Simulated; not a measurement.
# Field gradients along an isostructural series (Pnma)

Method: Kohn–Sham DFT, PBE, plane waves and PAW, scalar-relativistic, 420 eV cutoff. The cells come from the Materials Project (computed, not necessarily observed phases), with the atoms as given or relaxed (PBE, cell held). Calculated pressures reach 4 GPa in size in them. Spin–orbit coupling is left out, which moves gradients at and beside heavy atoms (La) by some per cent and at some sites by far more. All compounds take space group Pnma with the same Wyckoff sites and nearly the same cell shape, and differ in the element M (Ga, Rh, Sc). Sites are named by their Wyckoff letter. V_zz in 10²¹ V/m².

```tsv
M	compound	source	cell edges (Å)	first shell of La on c	La on c: V_zz (η)	O on c: V_zz (η)	M on b: V_zz (η)
Ga	LaGaO3	MP	5.546, 7.851, 5.594	5 O at 2.39–2.54 Å; also 2 O at 2.79–2.85 Å	-11.09 (0.63)	6.03 (0.22)	-0.81 (0.14)
Rh	LaRhO3	MP, relaxed	5.762, 7.902, 5.505	8 O at 2.35–2.75 Å	?	?	?
Sc	LaScO3	MP	5.804, 8.102, 5.685	8 O at 2.38–2.90 Å	-12.81 (0.08)	0.83 (0.32)	0.71 (0.96)
```

(1) Estimate the values withheld for LaRhO3.

## Answers

(1) La on c: -9.71 (0.31); O on c: 11.27 (0.46); Rh on b: -2.34 (0.46). Where η is near 1 the sign of V_zz means little.

In LaRhO3 small gradients can still move by 0.1 or more with the k-mesh.

Run times: 3 timed runs behind this (inputs of 20 atoms) took 39 to 73 s of wall time each, on one thread of various Arm Neoverse and Intel Xeon processors. Launch command of the longest: `dft run input.yaml --threads 1 --pin off --max-ram 3072MiB --backend cpu --events-out ev --progress --plain --runs-dir out`. The hosts were shared, so the times are rough. The program was a development build.
